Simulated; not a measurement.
## Questions on the electronic state of LaNi$_{2}$

System: LaNi$_{2}$, a measured crystal structure (space group Fd-3m); the cell holds 6 atoms. Source: COD entry 1538242; it may be a high-temperature, high-pressure or metastable form.

```
La Ni
1.0
     0.00000    3.67650    3.67650
     3.67650    0.00000    3.67650
     3.67650    3.67650    0.00000
La Ni
2 4
Direct
  0.50000 0.50000 0.50000
  0.75000 0.75000 0.75000
  0.12500 0.12500 0.12500
  0.62500 0.12500 0.12500
  0.12500 0.12500 0.62500
  0.12500 0.62500 0.12500
```

Numbers behind element symbols give the atom's place in this list.

Theory: development build ahead of 0.2.0, DFT, PBE, PAW, plane waves, scalar-relativistic.

```json
{"Plane-wave cutoff": "420 eV", "k-point mesh": "6×6×6 (Γ-centred)", "Occupations": "Fermi–Dirac smearing, 0.05 eV"}
```

“Lowest” means lowest among the runs made in this cell.

Which state comes out lowest among 13 converged runs with various starts and settings? Give the order, the site moments and the gap.

Non-magnetic, no gap on the k-mesh.

Timing: the run behind this (6 atoms in its input) took 61 s of wall time on 2 threads (processor not recorded).
